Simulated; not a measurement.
## Settings and field gradients in SiH8N2F6

Cell: a COD entry, ions relaxed with PBE at fixed cell.

Space group P6_3mc (No. 186); a = 5.8955, c = 9.5990 Å, γ = 120.00°.

```csv
site,Wyckoff,site symmetry,x,y,z
Si,2b,3m.,0.3333,0.6667,0.2436
H3,6c,.m.,0.5715,0.1430,0.4034
H9,6c,.m.,0.8093,0.9047,0.5542
H15,2b,3m.,0.6667,0.3333,0.2612
H17,2a,3m.,0.0000,0.0000,0.6962
N19,2b,3m.,0.6667,0.3333,0.3682
N21,2a,3m.,0.0000,0.0000,0.5891
F23,6c,.m.,0.0583,0.5292,0.1408
F29,6c,.m.,0.1955,0.3911,0.3478
```

One atom of each set is listed.

Reference run. Method: Kohn–Sham DFT, PBE, plane waves and PAW, scalar-relativistic, 420 eV cutoff, Γ-centred 4×4×2 k-points, Fermi–Dirac smearing 0.02 eV.

It gives V_zz (10²¹ V/m²) F29 11.86 (η 0.09), H15 3.15 (η 0.00), N21 0.14 (η 0.00), among others. Each of these runs changes the input as listed (caps on SCF iterations aside):

A. basis.ecutwfc: not typed → 550 eV
B. kpoints.mp_grid.grid: [4, 4, 2] → [0, 4, 2]

**Question.** Which of these changes matter for the gradients?

**Answer.** 

```json
{"run": "A", "F29 V_zz (η)": "11.91 (0.09)", "H15 V_zz (η)": "3.11 (0.00)", "N21 V_zz (η)": "0.14 (0.00)", "largest change of a gradient tensor, all atoms": "0.04", "note": "converged"}
{"run": "B", "F29 V_zz (η)": "–", "H15 V_zz (η)": "–", "N21 V_zz (η)": "–", "largest change of a gradient tensor, all atoms": "–", "note": "refused: invalid value for `kpoints.mp_grid.grid`: each dimension must be in 1..=255"}
```

Run A moves a gradient tensor by up to 0.04, on F29 (V_zz from 11.86 to 11.91); against its own size the tensor moves most on H3 among sites above 0.3 (by 0.03, V_zz from 3.08 to 3.04). Run B holds a mesh with a zero.

On the reference run: The lattice is static: at room temperature ammonium may turn and average the couplings of its hydrogen.
